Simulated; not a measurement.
The elements of this relaxed crystal are hidden behind letters.

```
lattice vectors (Å)
   4.2063    0.0000    0.0000
  -2.1031    3.6427    0.0000
   0.0000    0.0000    6.9051
fractional positions
X 0.6667 0.3333 0.5002
X 0.3333 0.6667 0.0002
Z 0.6667 0.3333 0.8748
Z 0.3333 0.6667 0.3748
```

The calculation used DFT PBE, scalar-relativistic, plane waves, PAW. The final run on the 4-atom cell used 420 eV, a Γ-centred 12×12×6 mesh, 0.02 eV smearing and no spin polarisation.

| Quantity | Value |
| --- | --- |
| Space group | P6_3mc (No. 186) |
| Conventional cell | a = 4.206 Å, c = 6.905 Å |
| Volume per atom | 26.45 Å³ |
| Density | 4.58 g/cm³ |
| Energy over the elements | −0.239 eV/atom |
| Gap on the 12×12×6 mesh of the 4-atom cell | 0.50 eV |

Energies are uncorrected and count from the elements' standard states at the same level.

Q: X is a p-block element of period 5 and Z is a p-block element of period 3. Which elements are they?

A: X = In, Z = P, so the formula is InP, here in the wurtzite type. Density times volume gives a mean mass of 4.58 × 26.45/1.6605 = 73.0 u per atom, and this set has 72.9 u. Around In lie 4 P at 2.58–2.59 Å; P has 4 In at 2.58–2.59 Å. Other sets within the hints have nearly the same mass, so mass alone doesn't settle it; this one was computed.

Kohn–Sham gaps at this level usually fall short of measured ones. A later test with randomly moved atoms came back to the same energy, though modes that don't fit the test's cell weren't probed.

Wall-clock times with 4 atoms in the input, where recorded: PBE single point, 3.5 s; PBE cell relaxation (2 runs), 17 to 47 s each. They ran on one thread of AMD EPYC 7R43 (Zen 3). Launch command: `dft run input.yaml --threads 1 --pin off --max-ram 2560MiB --backend cpu --events-out ev --progress --plain --runs-dir out`. The times give a sense of scale, and aren't a controlled comparison. The hosts were shared with other jobs. The program was a development build.
